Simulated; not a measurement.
## TaRu: enthalpy under pressure, worked through

Computed with DFT r2SCAN, scalar-relativistic, plane waves, PAW. Settings: 500 eV cutoff, 14×14×14 k-mesh, Gaussian smearing of 0.10 eV, no spin polarisation.

Reference structure (relaxed):

```yaml
crystal:
  lattice:
    - [3.15486, 0.00000, 0.00000]
    - [0.00000, 3.15486, 0.00000]
    - [0.00000, 0.00000, 3.15486]
  atoms:
    - { symbol: Ta, position: [0.50000, 0.50000, 0.50000] }
    - { symbol: Ru, position: [0.00000, 0.00000, 0.00000] }
```

Cell and atoms were relaxed at each target pressure within the start's symmetry (Pm-3m), at zero temperature; other phases can be more stable under pressure. H = E + PV with P the target; E is the free energy at the smearing used, whose derivative the pressure is, per atom and counted from zero pressure.

Spin–orbit coupling is left out, which can shift energies with elements as heavy as these.

```tsv
P (GPa)	V (Å³/atom)	E − E0 (meV)	H − H0 (meV)
0	15.700	0.0	0.0
3	15.527	1.6	292.3
8	15.262	10.6	772.7
15	14.926	34.6	1432.0
30	14.312	119.8	2799.7
60	13.369	379.9	5386.4
```

Problem. Thermodynamics gives dH/dP = V along a relaxed path. Integrate V over P by the trapezoid rule and compare with the computed enthalpies.

Solution. With 1 eV/Å³ = 160.22 GPa, each step adds the mean volume times ΔP / 160.22:
```
P (GPa)  ∫V dP (meV) H − H0 (meV) difference (meV)
      3        292.4         292.3               0.0
      8        772.8         772.7               0.1
     15       1432.2        1432.0               0.2
     30       2800.9        2799.7               1.2
     60       5392.5        5386.4               6.1
```

V(P) curves upward, so the trapezoid rule runs high; integrating a smooth curve through the same points (P as a polynomial of degree 4 in ln V) puts that excess at about 5.9 meV at 60 GPa, against the 6.1 meV found.

Problem. At 60 GPa, how much of the enthalpy change is stored energy and how much is the PV term?

Solution. E rises by 380 meV/atom and PV is 60 × 13.369 / 160.22 = 5007 meV/atom, so PV makes 93 % of ΔH. So between rival structures at high pressure a small difference in volume can outweigh the difference in energy: 1 % of this volume is worth 50.1 meV/atom at this pressure.

Problem. What bulk modulus do the lowest pressures give?

Solution. From the pressures that the runs reached, -3.00 GPa (15.881 Å³) and 3.01 GPa (15.527 Å³), B = −ΔP/Δln V = 6.01 / 0.0225 = 267 GPa, a mean over that range.

The enthalpy rise is mostly the PV term because the cubic cell starts at its energy minimum: stored energy grows roughly as the square of the pressure at first, the PV term almost linearly. The energy share of ΔH therefore increases at every step but remains small even at 60 GPa. The bulk modulus of 267 GPa fits strong d–d bonding. Pairing a group 5 with a group 8 metal brings the d band near half filling, where mostly bonding states are occupied. The volume lost per unit pressure shrinks throughout, as Pauli repulsion and the kinetic energy of the confined electrons rise faster than the d bonding gains.

This stiffness against uniform compression says nothing about resistance to shear. Near-equiatomic TaRu is known to be cubic only at high temperature and to distort martensitically on cooling, a change usually linked to a high density of d states at the Fermi level. The curve therefore probably describes the parent phase rather than the low-temperature ground state, and it doesn't show whether pressure favours or suppresses the distortion.

Time and hardware: 7 of the runs behind this (inputs of 2 atoms) needed 27 to 45 s of wall time each (median 28 s), on one thread of Arm Neoverse V2 or Intel Xeon Platinum 8259CL (Skylake/Cascade Lake). For example: r2SCAN cell relaxation, 45 s. Launch command: `dft run input.yaml --threads 1 --pin off --max-ram 2560MiB --backend cpu --events-out ev --progress --plain --runs-dir out`. The hosts were shared with other jobs. The program was a development build.
